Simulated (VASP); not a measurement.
TiPd: electric field gradients with PBE

Crystal: TiPd.

```
Ti Pd
1.0
     3.15642    0.00000    0.00000
     0.00000    3.15642    0.00000
     0.00000    0.00000    3.22770
Ti Pd
1 1
Direct
  0.50000 0.50000 0.50000
  0.00000 0.00000 0.00000
```

The cell isn't the ideal one: z stretched by +1.5 % at fixed volume, PAW files.

```
Program                : VASP 6.6.1
Task                   : electric field gradients
Functional             : PBE
Potentials or basis    : VASP PAW PBE potentials, release 64 (Ti_sv, Pd)
Cutoff                 : 520 eV
k mesh                 : 13 × 13 × 13
Occupations            : fermi-dirac, width 0.08 eV
Spin                   : no spin polarisation
Dipole correction      : no
Further INCAR settings : ALGO = Normal; EDIFF = 1e-08; NBANDS = 18
```

```json
{
  "Pressure": "-0.6 GPa",
  "Band gap on the k mesh": "none (metal or under the smearing width)"
}
```

Stress tensor (GPa, compression positive):
```
-0.77  0.00  0.00
 0.00 -0.77  0.00
 0.00  0.00 -0.21
```

Levels at points of the mesh, in eV from the Fermi level:
```csv
k point,band 7,band 8,band 9,band 10,band 11,band 12,band 13,band 14,band 15,band 16
"(0.00, 0.00, 0.00)",-5.07,-3.03,-3.03,-2.93,0.37,0.51,2.10,2.10,2.11,7.53
```

Electric field gradients, principal values (V/Å²):
| atom | Vxx | Vyy | Vzz |
| --- | --- | --- | --- |
| 1 Ti | -0.371 | -0.371 | 0.741 |
| 2 Pd | -1.157 | -1.157 | 2.315 |

Wall time 40 s on 1 thread of Intel(R) Xeon(R) Platinum 8488C (Sapphire Rapids), with other jobs on the host, peak memory 0.23 GiB.
